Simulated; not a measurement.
# Strain response of MnV

Computed with DFT PBE, scalar-relativistic, plane waves, PAW. Run with 420 eV cutoff, 14×14×14 k-mesh, Gaussian smearing of 0.10 eV, no spin polarisation.

The relaxed crystal:

```
Mn V
1.0
     2.87143    0.00000    0.00000
     0.00000    2.87143    0.00000
     0.00000    0.00000    2.87143
Mn V
1 1
Direct
  0.00000 0.00000 0.00000
  0.50000 0.50000 0.50000
```

Deformation: c alone is stretched, the rest of the cell is held and the atoms relax, all within the symmetry that the strain leaves. Energies are extrapolated to zero smearing.

(1) Give the structure at -3.0 %.

Answers

(1)
```
Mn V
1.0
     2.87143    0.00000    0.00000
     0.00000    2.87143    0.00000
     0.00000    0.00000    2.78529
Mn V
1 1
Direct
  0.00000 0.00000 0.00000
  0.50000 0.50000 0.50000
```
Space group P4/mmm (123), 17.8 meV/atom over the relaxed crystal.

Timing: 7 of the runs behind this (PBE single point; inputs of 2 atoms) took 3 to 5.6 s of wall time each (median 5.4 s), on one thread (processor not recorded). The program was a development build.
